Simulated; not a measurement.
CoCN: phonons with PBEsol

Crystal: CoCN.

```
Co N C
1.0
     1.40199    0.80944    3.60704
    -1.40199    0.80944    3.60704
     0.00000   -1.61888    3.60704
Co N C
1 1 1
Direct
  0.00250 0.00250 0.00250
  0.56183 0.56183 0.56183
  0.44488 0.44488 0.44488
```

The cell comes from a database or a generator and needn't be the stable form of this composition.

```yaml
Program: an electronic-structure code
Task: phonons
Functional: PBEsol
Potentials_or_basis: built-in PAW
Cutoff: "420 eV (not typed: the program's choice for these potentials)"
k_mesh: 8 × 8 × 8
Occupations: fermi-dirac, width 0.05 eV
Spin: collinear spin, ferromagnetic start
Starting_moments: "[2.0, 0.0, 0.0] μB"
```

- Band gap on the k mesh: none (metal or under the smearing width)
- Net moment: 0.00 μB per cell
- Absolute moment: 0.00 μB per cell
- Highest phonon frequency at Γ: 1495 cm⁻¹

Levels at points of the mesh, in eV from the Fermi level:
Spin up:
| k point | band 10 | band 11 | band 12 | band 13 | band 14 | band 15 | band 16 | band 17 |
| --- | --- | --- | --- | --- | --- | --- | --- | --- |
| (0.00, 0.00, 0.00) | -2.25 | -2.25 | -1.48 | -1.45 | -1.45 | 6.44 | 6.44 | 9.98 |
| (0.00, 0.00, -0.50) | -2.41 | -0.75 | -0.53 | 0.05 | 0.65 | 1.71 | 2.59 | 9.65 |
| (0.00, -0.50, 0.00) | -2.41 | -0.75 | -0.53 | 0.05 | 0.65 | 1.71 | 2.59 | 9.65 |
| (0.00, -0.50, -0.50) | -4.10 | -2.59 | -1.71 | -0.74 | 0.41 | 3.25 | 6.20 | 9.49 |
| (-0.50, -0.50, 0.00) | -4.10 | -2.59 | -1.71 | -0.74 | 0.41 | 3.25 | 6.20 | 9.49 |
| (-0.50, -0.50, -0.50) | -2.05 | -1.46 | -1.46 | 0.74 | 0.74 | 4.63 | 4.63 | 7.04 |
Spin down:
| k point | band 10 | band 11 | band 12 | band 13 | band 14 | band 15 | band 16 | band 17 |
| --- | --- | --- | --- | --- | --- | --- | --- | --- |
| (0.00, 0.00, 0.00) | -2.25 | -2.25 | -1.48 | -1.45 | -1.45 | 6.44 | 6.44 | 9.98 |
| (0.00, 0.00, -0.50) | -2.41 | -0.75 | -0.53 | 0.05 | 0.65 | 1.71 | 2.59 | 9.65 |
| (0.00, -0.50, 0.00) | -2.41 | -0.75 | -0.53 | 0.05 | 0.65 | 1.71 | 2.59 | 9.65 |
| (0.00, -0.50, -0.50) | -4.10 | -2.59 | -1.71 | -0.74 | 0.41 | 3.25 | 6.20 | 9.49 |
| (-0.50, -0.50, 0.00) | -4.10 | -2.59 | -1.71 | -0.74 | 0.41 | 3.25 | 6.20 | 9.49 |
| (-0.50, -0.50, -0.50) | -2.05 | -1.46 | -1.46 | 0.74 | 0.74 | 4.63 | 4.63 | 7.04 |

Phonon frequencies in cm⁻¹ (negative: imaginary):
| q point | frequencies |
| --- | --- |
| (0.000, 0.000, 0.000) | 0 0 0 339 339 425 425 549 1495 |

It took 66 s on 2 threads of Intel(R) Xeon(R) Processor @ 2.70GHz, with other jobs on the host, peak memory 0.71 GiB.

Caveat: the starting moments collapsed, and a magnetic state may lie lower. With open d or f shells a metallic result of PBEsol can be an artefact of self-interaction; +U or a hybrid may open a gap.
